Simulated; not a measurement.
# BiBrO: frozen normal mode

These are results of DFT PBEsol, scalar-relativistic, plane waves, PAW, not measurements. Cutoff 420 eV, Γ-centred 8×8×4 k-points, Gaussian smearing of 0.05 eV. Spin–orbit coupling is left out, which matters for the heavy elements here. No spin polarisation. Energies are free energies at this smearing, counted from the undisturbed cell; pressure is positive in compression.

Reference structure (relaxed at this level; it needn't be the usual structure):

```
CELL_PARAMETERS angstrom
3.90609 0.00000 0.00000
0.00000 3.90609 0.00000
0.00000 0.00000 8.28379
ATOMIC_POSITIONS crystal
Bi 0.00000 0.50000 0.15134
Bi 0.50000 0.00000 0.84866
Br 0.00000 0.50000 0.66226
Br 0.50000 0.00000 0.33774
O 0.00000 0.00000 0.00000
O 0.50000 0.50000 0.00000
```

A zone-centre mode of this cell is frozen in: each atom moves by x times its row below, so x is the largest displacement.
```
atom ux uy uz
 Bi1  -0.277  -0.277  0.000
 Bi2  -0.277  -0.277  0.000
 Br3   0.707   0.707  0.000
 Br4   0.707   0.707  0.000
  O5   0.087   0.087  0.000
  O6   0.087   0.087  0.000
```

| x (Å) | ΔE (meV/cell) | force along the mode (eV/Å) | pressure (GPa) | gap on the mesh (eV) |
| --- | --- | --- | --- | --- |
| -0.3000 | 215.0 | 1.81 | 2.6 | 2.26 |
| -0.1500 | 43.1 | 0.62 | 0.6 | 2.16 |
| 0.0000 | 0.0 | 0.00 | 0.0 | 2.12 |
| 0.0375 | 2.5 | -0.13 | 0.0 | 2.13 |
| 0.0750 | 10.1 | -0.28 | 0.2 | 2.13 |
| 0.1125 | 23.4 | -0.44 | 0.4 | 2.15 |
| 0.1875 | 70.5 | -0.84 | 1.0 | 2.18 |
| 0.2250 | 107.0 | -1.11 | 1.5 | 2.21 |
| 0.2625 | 154.5 | -1.43 | 2.0 | 2.23 |

By symmetry 0.3000 repeats -0.3000, -0.2250 repeats 0.2250, 0.1500 repeats -0.1500, -0.0750 repeats 0.0750 in energy, with the opposite slope along the path.

Cost: 9 runs of about 4.5 core-minutes in all, on Arm Neoverse V1 (shared hosts).